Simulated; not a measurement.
The calculation used DFT PBE, scalar-relativistic, plane waves, PAW. All cells share a 420 eV cutoff and Γ-centred k meshes spaced at most about 0.3 Å⁻¹ (about 0.25 or finer for metals, 2π included). No spin polarisation.

These are static total energies at zero pressure.

Problem. Order these relaxed structures of CdIn₂O₄ by energy, lowest first, with the energy over the lowest of them.
A.

```
CELL_PARAMETERS angstrom
0.00000 4.65800 4.65800
4.65800 0.00000 4.65800
4.65800 4.65800 0.00000
ATOMIC_POSITIONS crystal
Cd 0.75000 0.75000 0.75000
Cd 0.50000 0.50000 0.50000
In 0.62500 0.12500 0.12500
In 0.12500 0.12500 0.12500
In 0.12500 0.62500 0.12500
In 0.12500 0.12500 0.62500
O 0.36197 0.36197 0.36197
O 0.33590 0.88803 0.88803
O 0.88803 0.88803 0.33590
O 0.88803 0.33590 0.88803
O 0.36197 0.36197 0.91410
O 0.36197 0.91410 0.36197
O 0.88803 0.88803 0.88803
O 0.91410 0.36197 0.36197
```

B.

```
CELL_PARAMETERS angstrom
-3.23205 3.32469 4.66465
3.23205 -3.32469 4.66465
3.23205 3.32469 -4.66465
ATOMIC_POSITIONS crystal
Cd 0.50000 0.50000 0.50000
Cd 0.50000 0.00000 0.00000
In 0.11499 0.36499 0.75000
In 0.50000 0.00000 0.50000
In 0.88501 0.63501 0.25000
In 0.00000 0.00000 0.00000
O 0.72833 0.23357 0.49476
O 0.23881 0.23357 0.00524
O 0.24790 0.23028 0.48238
O 0.24790 0.76552 0.01762
O 0.76119 0.76643 0.99476
O 0.27167 0.76643 0.50524
O 0.75210 0.23448 0.98238
O 0.75210 0.76972 0.51762
```

Solution. A (0 meV/atom), B (75 meV/atom). Forms: A spinel type, Fd-3m; B Imma. Counting O atoms around Cd and In (those within 1.25 times the shortest such distance or 1.15 times the sum of covalent radii, 1.27 where that leaves under three; a slash parts the counts of unlike sites): A has Cd 4, In 6; B has Cd 6, In 4/6. Origin: A, reached from a cell as deposited in COD, among other starts; B, invented, matching a Materials Project cell.

Cells relaxed within their symmetry can be saddle points. Some types were kept out of the candidates beforehand, so the set may lack a known form.
